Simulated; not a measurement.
# Sc2Si2O7: reading a single point

```yaml
crystal:
  lattice:
    - [3.29383, 4.30809, 0.00000]
    - [3.29383, -4.30809, 0.00000]
    - [1.08128, 0.00000, -4.63555]
  atoms:
    - { symbol: Sc, position: [0.30000, 0.70000, 0.50000] }
    - { symbol: Sc, position: [0.70000, 0.30000, 0.50000] }
    - { symbol: Si, position: [0.22200, 0.22200, 0.06400] }
    - { symbol: Si, position: [0.77800, 0.77800, 0.93600] }
    - { symbol: O, position: [0.00000, 0.00000, 0.00000] }
    - { symbol: O, position: [0.40300, 0.40300, 0.76700] }
    - { symbol: O, position: [0.59700, 0.59700, 0.23300] }
    - { symbol: O, position: [0.40000, 0.10000, 0.26900] }
    - { symbol: O, position: [0.90000, 0.60000, 0.73100] }
    - { symbol: O, position: [0.60000, 0.90000, 0.73100] }
    - { symbol: O, position: [0.10000, 0.40000, 0.26900] }
```

Level: LDA, no spin polarisation; 420 eV; 5×5×6 Γ-centred mesh; fermi-dirac occupations (width 0.1241 eV); the program, fixed geometry.

Question: What is the band gap?

Answer: The gap is 3.98 eV, indirect (the least direct gap found is 4.12 eV). A semilocal functional usually gives too small a gap.

Question: What is the formation energy?

Answer: -3.42 eV an atom against the elements' usual phases (free molecules for gases, crystals otherwise, with no correction for O₂ or N₂), so it is bound against them; other compounds may still compete. Relaxing would lower it.

Question: Which atom feels the largest force, and which way?

Answer: The largest is on Si3 (and as large on other atoms): 4.09 eV/Å, components (3.81, 0.00, -1.48). It makes 170° with the line to a nearest neighbour, O5 at 1.56 Å, pointing away from it.

Question: What is the character of the valence top and the conduction bottom?

Answer: Within 0.7 eV of the edges, the states project mainly on O p (93 %) below the gap and on Sc d (88 %) above it.

Question: What does the stress say?

Answer: The pressure is -9.7 GPa (compression positive), so with the atoms held at these fractions the cell would first shrink; the forces are large, so a full relaxation may end otherwise. The principal stresses -13.0, -11.6, -4.6 GPa differ, so its shape would change too.

Origin: a database entry at a rescaled volume. Caveats: forces this large suggest misplaced atoms in the database entry; atoms or cell far from equilibrium.

The run behind this (11 atoms in its input) needed 35 s (wall time) on one thread (processor not recorded). The program was a development build.
